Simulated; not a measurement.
One structure type (P4/nmm), one member withheld

Computed with DFT, PBE, all-electron LAPW, scalar-relativistic.

All cells have space group P4/nmm and are held fixed (conventional cell and sites). Prototypes and MP cells are computed structures that needn't be known or stable phases of these compounds. Gaps are the smallest over the k mesh and a high-symmetry path; Bader charges come from PAW runs of the same cells. Semilocal functionals give too small gaps and can close them; gaps under 0.4 eV may also close off the mesh.

No spin–orbit coupling, which matters for the heavy atoms here.

ZrAg: a = 3.47 Å, b = 3.47 Å, c = 6.60 Å; Zr 2c (0.000 0.500 0.645), Ag 2c (0.000 0.500 0.105); 12×12×6 mesh, smearing 0.05 eV, COD 1509569, reported
TiCd: a = 2.90 Å, b = 2.90 Å, c = 8.95 Å; Ti 2c (0.000 0.500 0.608), Cd 2c (0.000 0.500 0.130); 14×14×5 mesh, smearing 0.05 eV, COD 1525204, reported
TiAu: a = 3.32 Å, b = 3.32 Å, c = 6.10 Å; Ti 2c (0.000 0.500 0.864), Au 2c (0.000 0.500 0.360); 12×12×7 mesh, smearing 0.08 eV, MP-relaxed cell mp-998972

| compound | P (GPa) | gap (eV) | Bader charges (e) |
| --- | --- | --- | --- |
| TiCd | 1.4 | none | – |
| TiAu | 2.8 | none | Ti +0.96, Au -0.96 |

Question: Predict the row of ZrAg (no spin polarisation).

Answer: P (GPa): 2.6, gap (eV): none.

Time and hardware: 6 timed runs behind this (inputs of 4 atoms) took 24 s to 5 min of wall time each (median 55 s), on one thread (processor not recorded). Launch command of the longest: `dft run input.yaml --threads 1 --pin off --max-ram 3072MiB --backend cpu --events-out ev --progress --plain --runs-dir out`. The program was a development build.
